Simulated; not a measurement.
# CdO (Monteponite) (Fm-3m): notebook

Runs on CdO (Monteponite). Level: BLYP+D4. Tasks: band structure.

Everything below comes from runs of the program. Logs are shortened: lines on timing, memory, paths and dates and some standing lists are left out, and cuts for length are marked.

## 1. The undisturbed crystal

It takes space group Fm-3m (No. 225, cubic). The conventional cell has a = 4.699 Å, b = 4.699 Å, c = 4.699 Å, α = 90.00°, β = 90.00°, γ = 90.00°. Around Cd (site symmetry m-3m) lie 6 O at 2.35 Å. Around O (site symmetry m-3m) lie 6 Cd at 2.35 Å.

## 2. Band structure, BLYP+D4 (cell strained at random at fixed volume)

Contents of run.py:

```python
import json

import ase.io
import numpy as np

import dft as az

atoms = ase.io.read("POSCAR", format="vasp")

calculation = (
    az.Crystal.from_ase(atoms)
    .calculation()
    .kpoints(8, 8, 7)
    .functional("blyp", dispersion="d4")
    .pseudopotentials(kind="paw", accuracy="stringent")
    .scf(extra_bands=6)
    .occupations(method="methfessel_paxton", width=0.1)
    .band_structure(path=(((0.0, 0.0, -0.5), (0.0, 0.0, 0.0), (0.5, 0.5, 0.5)), ((0.5, 0.5, 0.0), (0.0, 0.0,
        0.0), (0.0, -0.5, 0.0)), ((0.0, -0.5, -0.5), (0.0, 0.0, 0.0), (0.5, 0.0, 0.5)), ((0.5, 0.0, 0.0), (0.0, 0.0,
        0.0))), intervals=14)
    .density()
    .potential()
    .output_files(volumetric_format="npy")
    .electron_localization_function()
    .forces()
    .stress()
    .band_table(publish=True)
)
outcome = calculation.run(threads=2, events_out="events.jsonl")

report = outcome.report
for line in open("events.jsonl"):
    event = json.loads(line)
    if event["event"] == "scf_iter":
        d = event["data"]
        print(f"SCF {d['iter']:3d}  HF = {d['harris_foulkes_ev']:.6f} eV  dr2 = {d['dr2_ev']:.2e} eV")
    elif event["event"] in ("relax_step", "md_step"):
        d = event["data"]
        print(f"{event['event']} {d['step']:3d}  E = {d['lagrangian_ev']:.6f} eV")
np.set_printoptions(precision=5, suppress=True, linewidth=110)
print("converged:", report["converged"], "after", report["n_iterations"], "iterations")
print(f"free energy {report['free_energy_ev']:.6f} eV, Fermi level {report['fermi_energy_ev']:.4f} eV")
for key in ("band_edges_ev", "magnetization_mub", "site_moments_mub", "site_moments_nc_mub", "forces_ev_ang",
                "stress_gpa", "kpoints_frac", "eigenvalues_ev"):
    if report.get(key) is not None:
        print(key, np.array(report[key]), sep="\n")
```

Contents of POSCAR:

```
CdO
1.0
    0.0414730000      2.3853350000      2.4050050000
    2.2809450000      0.0692320000      2.3772470000
    2.3459090000      2.4225410000      0.0042680000
Cd O
1 1
Direct
    0.0000000000      0.0000000000      0.0000000000
    0.5000000000      0.5000000000      0.5000000000
```

Potentials or basis: SSSP precision PAW.

On the command line:

```sh
python run.py
```

The program printed:

```text
DeckWarning: basis.ecutwfc = 1360.569312 eV, auto-derived from the records' recommended cutoffs: set by Cd (normal level)
DeckWarning: The stringent table, which hamiltonian.pseudopotentials names, holds the potential of the library's standard table for Cd, O (one content_sha256, or a second file that the publisher made of the same generator input, which states another). The run takes no other species from the library, so that hamiltonian.pseudopotentials.accuracy: standard would change no potential of it. For O the stringent table recommends other  [...]
PlacementWarning: RAYON_NUM_THREADS=2 ignored (pool sized by the plan → 2); use plan(threads=…)
SCF   1  HF = -8833.234218 eV  dr2 = 1.48e+00 eV
SCF   2  HF = -8832.731969 eV  dr2 = 4.13e-02 eV
SCF   3  HF = -8832.721821 eV  dr2 = 8.97e-03 eV
SCF   4  HF = -8832.720230 eV  dr2 = 3.98e-05 eV
SCF   5  HF = -8832.720308 eV  dr2 = 9.51e-07 eV
SCF   6  HF = -8832.720309 eV  dr2 = 3.29e-08 eV
converged: True after 6 iterations
free energy -8832.720309 eV, Fermi level 13.2977 eV
magnetization_mub
0.0
forces_ev_ang
[[0. 0. 0.]
 [0. 0. 0.]]
stress_gpa
[[ 8.14706 -2.23359  0.42059]
 [-2.23359  4.16299 -0.54809]
 [ 0.42059 -0.54809  3.09372]]
kpoints_frac
[[ 0.       0.       0.     ]
 [ 0.       0.       0.14286]
 [ 0.       0.       0.28571]
 [ 0.       0.       0.42857]
 [ 0.       0.125    0.     ]
 [ 0.       0.125    0.14286]
 [ 0.       0.125    0.28571]
 [ 0.       0.125    0.42857]
 [ 0.       0.125   -0.42857]
 [ 0.       0.125   -0.28571]
 [ 0.       0.125   -0.14286]
 [ 0.       0.25     0.     ]
 [ 0.       0.25     0.14286]
 [ 0.       0.25     0.28571]
 [ 0.       0.25     0.42857]
 [ 0.       0.25    -0.42857]
 [ 0.       0.25    -0.28571]
 [ 0.       0.25    -0.14286]
 [ 0.       0.375    0.     ]
 [ 0.       0.375    0.14286]
 [ 0.       0.375    0.28571]
 [ 0.       0.375    0.42857]
 [ 0.       0.375   -0.42857]
 [ 0.       0.375   -0.28571]
 [ 0.       0.375   -0.14286]
 [ 0.      -0.5      0.     ]
 [ 0.      -0.5      0.14286]
 [ 0.      -0.5      0.28571]
 [ 0.      -0.5      0.42857]
 [ 0.125    0.       0.     ]
 [ 0.125    0.       0.14286]
 [ 0.125    0.       0.28571]
 [ 0.125    0.       0.42857]
 [ 0.125    0.      -0.42857]
 [ 0.125    0.      -0.28571]
 [ 0.125    0.      -0.14286]
 [ 0.125    0.125    0.     ]
 [ 0.125    0.125    0.14286]
 [ 0.125    0.125    0.28571]
 [ 0.125    0.125    0.42857]
 [ 0.125    0.125   -0.42857]
 [ 0.125    0.125   -0.28571]
 [ 0.125    0.125   -0.14286]
 [ 0.125    0.25     0.     ]
 [ 0.125    0.25     0.14286]
 [ 0.125    0.25     0.28571]
 [ 0.125    0.25     0.42857]
 [ 0.125    0.25    -0.42857]
 [ 0.125    0.25    -0.28571]
 [ 0.125    0.25    -0.14286]
 [ 0.125    0.375    0.     ]
 [ 0.125    0.375    0.14286]
 [ 0.125    0.375    0.28571]
 [ 0.125    0.375    0.42857]
 [ 0.125    0.375   -0.42857]
 [ 0.125    0.375   -0.28571]
 [ 0.125    0.375   -0.14286]
 [ 0.125   -0.5      0.     ]
 [ 0.125   -0.5      0.14286]
 [ 0.125   -0.5      0.28571]
 [ 0.125   -0.5      0.42857]
 [ 0.125   -0.5     -0.42857]
 [ 0.125   -0.5     -0.28571]
 [ 0.125   -0.5     -0.14286]
 [ 0.125   -0.375    0.     ]
 [ 0.125   -0.375    0.14286]
 [ 0.125   -0.375    0.28571]
 [ 0.125   -0.375    0.42857]
 [ 0.125   -0.375   -0.42857]
 [ 0.125   -0.375   -0.28571]
 [ 0.125   -0.375   -0.14286]
 [ 0.125   -0.25     0.     ]
 [ 0.125   -0.25     0.14286]
 [ 0.125   -0.25     0.28571]
 [ 0.125   -0.25     0.42857]
 [ 0.125   -0.25    -0.42857]
 [ 0.125   -0.25    -0.28571]
 [ 0.125   -0.25    -0.14286]
 [ 0.125   -0.125    0.     ]
 [ 0.125   -0.125    0.14286]
 [ 0.125   -0.125    0.28571]
 [ 0.125   -0.125    0.42857]
 [ 0.125   -0.125   -0.42857]
 [ 0.125   -0.125   -0.28571]
 [ 0.125   -0.125   -0.14286]
 [ 0.25     0.       0.     ]
 [ 0.25     0.       0.14286]
 [ 0.25     0.       0.28571]
 [ 0.25     0.       0.42857]
 [ 0.25     0.      -0.42857]
 [ 0.25     0.      -0.28571]
 [ 0.25     0.      -0.14286]
 [ 0.25     0.125    0.     ]
 [ 0.25     0.125    0.14286]
 [ 0.25     0.125    0.28571]
 [ 0.25     0.125    0.42857]
 [ 0.25     0.125   -0.42857]
 [ 0.25     0.125   -0.28571]
 [ 0.25     0.125   -0.14286]
 [ 0.25     0.25     0.     ]
 [ 0.25     0.25     0.14286]
 [ 0.25     0.25     0.28571]
 [ 0.25     0.25     0.42857]
 [ 0.25     0.25    -0.42857]
 [ 0.25     0.25    -0.28571]
 [ 0.25     0.25    -0.14286]
 [ 0.25     0.375    0.     ]
 [ 0.25     0.375    0.14286]
 [ 0.25     0.375    0.28571]
 [ 0.25     0.375    0.42857]
 [ 0.25     0.375   -0.42857]
 [ 0.25     0.375   -0.28571]
 [ 0.25     0.375   -0.14286]
 [ 0.25    -0.5      0.     ]
 [ 0.25    -0.5      0.14286]
 [ 0.25    -0.5      0.28571]
 [ 0.25    -0.5      0.42857]
 [ 0.25    -0.5     -0.42857]
 [ 0.25    -0.5     -0.28571]
 [ 0.25    -0.5     -0.14286]
 [ 0.25    -0.375    0.     ]
 [ 0.25    -0.375    0.14286]
 [ 0.25    -0.375    0.28571]
 [ 0.25    -0.375    0.42857]
 [ 0.25    -0.375   -0.42857]
 [ 0.25    -0.375   -0.28571]
 [ 0.25    -0.375   -0.14286]
 [ 0.25    -0.25     0.     ]
 [ 0.25    -0.25     0.14286]
 [ 0.25    -0.25     0.28571]
 [ 0.25    -0.25     0.42857]
 [ 0.25    -0.25    -0.42857]
 [ 0.25    -0.25    -0.28571]
 [ 0.25    -0.25    -0.14286]
 [ 0.25    -0.125    0.     ]
 [ 0.25    -0.125    0.14286]
 [ 0.25    -0.125    0.28571]
 [ 0.25    -0.125    0.42857]
 [ 0.25    -0.125   -0.42857]
 [ 0.25    -0.125   -0.28571]
 [ 0.25    -0.125   -0.14286]
 [ 0.375    0.       0.     ]
 [ 0.375    0.       0.14286]
 [ 0.375    0.       0.28571]
 [ 0.375    0.       0.42857]
 [ 0.375    0.      -0.42857]
 [ 0.375    0.      -0.28571]
 [ 0.375    0.      -0.14286]
 [ 0.375    0.125    0.     ]
 [ 0.375    0.125    0.14286]
 [ 0.375    0.125    0.28571]
 [ 0.375    0.125    0.42857]
 [ 0.375    0.125   -0.42857]
 [ 0.375    0.125   -0.28571]
 [ 0.375    0.125   -0.14286]
 [ 0.375    0.25     0.     ]
 [ 0.375    0.25     0.14286]
 [ 0.375    0.25     0.28571]
 [ 0.375    0.25     0.42857]
 [ 0.375    0.25    -0.42857]
 [ 0.375    0.25    -0.28571]
 [ 0.375    0.25    -0.14286]
 [ 0.375    0.375    0.     ]
 [ 0.375    0.375    0.14286]
 [ 0.375    0.375    0.28571]
 [ 0.375    0.375    0.42857]
 [ 0.375    0.375   -0.42857]
 [ 0.375    0.375   -0.28571]
 [ 0.375    0.375   -0.14286]
 [ 0.375   -0.5      0.     ]
 [ 0.375   -0.5      0.14286]
 [ 0.375   -0.5      0.28571]
 [ 0.375   -0.5      0.42857]
 [ 0.375   -0.5     -0.42857]
 [ 0.375   -0.5     -0.28571]
 [ 0.375   -0.5     -0.14286]
 [ 0.375   -0.375    0.     ]
 [ 0.375   -0.375    0.14286]
 [ 0.375   -0.375    0.28571]
 [ 0.375   -0.375    0.42857]
 [ 0.375   -0.375   -0.42857]
 [ 0.375   -0.375   -0.28571]
 [ 0.375   -0.375   -0.14286]
 [ 0.375   -0.25     0.     ]
 [ 0.375   -0.25     0.14286]
 [ 0.375   -0.25     0.28571]
 [ 0.375   -0.25     0.42857]
 [ 0.375   -0.25    -0.42857]
 [ 0.375   -0.25    -0.28571]
 [ 0.375   -0.25    -0.14286]
 [ 0.375   -0.125    0.     ]
 [ 0.375   -0.125    0.14286]
 [ 0.375   -0.125    0.28571]
 [ 0.375   -0.125    0.42857]
 [ 0.375   -0.125   -0.42857]
 [ 0.375   -0.125   -0.28571]
 [ 0.375   -0.125   -0.14286]
 [-0.5      0.       0.     ]
 [-0.5      0.       0.14286]
 [-0.5      0.       0.28571]
 [-0.5      0.       0.42857]
 [-0.5      0.125    0.     ]
 [-0.5      0.125    0.14286]
 [-0.5      0.125    0.28571]
 [-0.5      0.125    0.42857]
 [-0.5      0.125   -0.42857]
 [-0.5      0.125   -0.28571]
 [-0.5      0.125   -0.14286]
 [-0.5      0.25     0.     ]
 [-0.5      0.25     0.14286]
 [-0.5      0.25     0.28571]
 [-0.5      0.25     0.42857]
 [-0.5      0.25    -0.42857]
 [-0.5      0.25    -0.28571]
 [-0.5      0.25    -0.14286]
 [-0.5      0.375    0.     ]
 [-0.5      0.375    0.14286]
 [-0.5      0.375    0.28571]
 [-0.5      0.375    0.42857]
 [-0.5      0.375   -0.42857]
 [-0.5      0.375   -0.28571]
 [-0.5      0.375   -0.14286]
 [-0.5     -0.5      0.     ]
 [-0.5     -0.5      0.14286]
 [-0.5     -0.5      0.28571]
 [-0.5     -0.5      0.42857]]
eigenvalues_ev
[[-87.30245 -48.38618 -48.37744 ...  30.4769   30.78176  30.96057]
 [-87.30228 -48.38742 -48.37815 ...  29.57853  29.88251  31.679  ]
 [-87.30193 -48.39065 -48.37966 ...  27.47752  30.45504  32.8788 ]
 ...
 [-87.30131 -48.39713 -48.3853  ...  26.98498  27.78948  36.60958]
 [-87.30146 -48.39383 -48.38468 ...  26.50686  30.09866  35.44936]
 [-87.30157 -48.39139 -48.38447 ...  25.99796  32.09492  33.14997]]
```

Run time: 23 s. Hardware: 2 threads of Arm Neoverse V1, shared host; peak memory 1.1 GiB.

Results:

```yaml
Free_energy: -8832.7203 eV
Pressure: 5.1 GPa
Band_gap_on_the_k_mesh: none (metal or under the smearing width)
```

Levels at the corners of the path, in eV from the Fermi level:
```tsv
point	band 9	band 10	band 11	band 12	band 13	band 14	band 15	band 16	band 17	band 18
X	-6.34	-6.31	-3.99	-0.18	0.01	4.69	7.03	11.63	12.71	18.30
Γ	-6.58	-6.51	-1.62	-1.39	-1.29	-0.37	15.03	16.71	17.18	17.48
Y	-6.36	-6.29	-4.01	-0.18	0.02	4.71	7.00	11.76	12.63	18.33
L	-6.15	-5.87	-4.31	-2.57	-2.10	3.68	8.44	11.85	12.99	13.90
Γ	-6.58	-6.51	-1.62	-1.39	-1.29	-0.37	15.03	16.71	17.18	17.48
Z	-6.33	-6.25	-3.72	-0.20	0.00	4.46	7.48	11.14	11.77	17.63
N	-6.15	-5.79	-4.28	-2.49	-2.35	3.81	8.83	11.31	12.87	13.16
Γ	-6.58	-6.51	-1.62	-1.39	-1.29	-0.37	15.03	16.71	17.18	17.48
M	-6.14	-5.85	-4.30	-2.51	-2.20	3.74	8.49	11.71	13.06	13.66
R	-6.36	-6.26	-3.83	-0.19	0.01	4.56	7.29	11.48	12.02	17.92
Γ	-6.58	-6.51	-1.62	-1.39	-1.29	-0.37	15.03	16.71	17.18	17.48
```

Caveat: the potentials were made for another functional, which shifts forces and pressure; the pressure holds a Pulay correction of +0.6 GPa for the finite cutoff; pairwise dispersion overbinds metals, which lowers pressure and volume.

## 3. Band structure, BLYP+D4 (cell strained at random at fixed volume)

Contents of input.yaml:

```yaml
crystal:
  lattice:
    - [0.041473, 2.385335, 2.405005]
    - [2.280945, 0.069232, 2.377247]
    - [2.345909, 2.422541, 0.004268]
  atoms:
    - { symbol: Cd, position: [0.0, 0.0, 0.0] }
    - { symbol: O, position: [0.5, 0.5, 0.5] }
hamiltonian:
  xc: blyp
  pseudopotentials: { kind: paw, accuracy: stringent }
  dispersion: d4
kpoints:
  mp_grid: { grid: [8, 8, 7] }
  band_path:
    path:
      - [[0.0, 0.0, -0.5], [0.0, 0.0, 0.0], [0.5, 0.5, 0.5]]
      - [[0.5, 0.5, 0.0], [0.0, 0.0, 0.0], [0.0, -0.5, 0.0]]
      - [[0.0, -0.5, -0.5], [0.0, 0.0, 0.0], [0.5, 0.0, 0.5]]
      - [[0.5, 0.0, 0.0], [0.0, 0.0, 0.0]]
    npoints: 14
scf:
  occupations: { method: methfessel_paxton, width: 0.1 }
  n_extra_bands: 6
output:
  forces: true
  stress: true
  eigenvalues: true
  fatbands: false
  write_density: true
  write_potential: true
  elf: true
  volumetric_format: npy
```

Potentials or basis: SSSP precision PAW.

On the command line:

```sh
dft run input.yaml --threads 2 --pin off --max-ram 5120MiB --backend cpu --events-out ev --progress --plain --runs-dir out
```

It took 22 s on 2 threads of Arm Neoverse V1, shared host; peak memory 0.99 GiB.

Results (log left out):

| Property | Result |
| --- | --- |
| Free energy | -8832.7203 eV |
| Pressure | 5.1 GPa |
| Band gap on the k mesh | none (metal or under the smearing width) |

Stress tensor (GPa, compression positive):
```
 8.15 -2.23  0.42
-2.23  4.16 -0.55
 0.42 -0.55  3.09
```

Levels at the corners of the path, in eV from the Fermi level:
```
point  band 11  band 12  band 13  band 14  band 15  band 16
    X    -3.99    -0.18     0.01     4.69     7.03    11.63
    Γ    -1.62    -1.39    -1.29    -0.37    15.03    16.71
    Y    -4.01    -0.18     0.02     4.71     7.00    11.76
    L    -4.31    -2.57    -2.10     3.68     8.44    11.85
    Γ    -1.62    -1.39    -1.29    -0.37    15.03    16.71
    Z    -3.72    -0.20     0.00     4.46     7.48    11.14
    N    -4.28    -2.49    -2.35     3.81     8.83    11.31
    Γ    -1.62    -1.39    -1.29    -0.37    15.03    16.71
    M    -4.30    -2.51    -2.20     3.74     8.49    11.71
    R    -3.83    -0.19     0.01     4.56     7.29    11.48
    Γ    -1.62    -1.39    -1.29    -0.37    15.03    16.71
```

Caveat: the pressure holds a Pulay correction of +0.6 GPa for the finite cutoff; pairwise dispersion overbinds metals, which lowers pressure and volume.
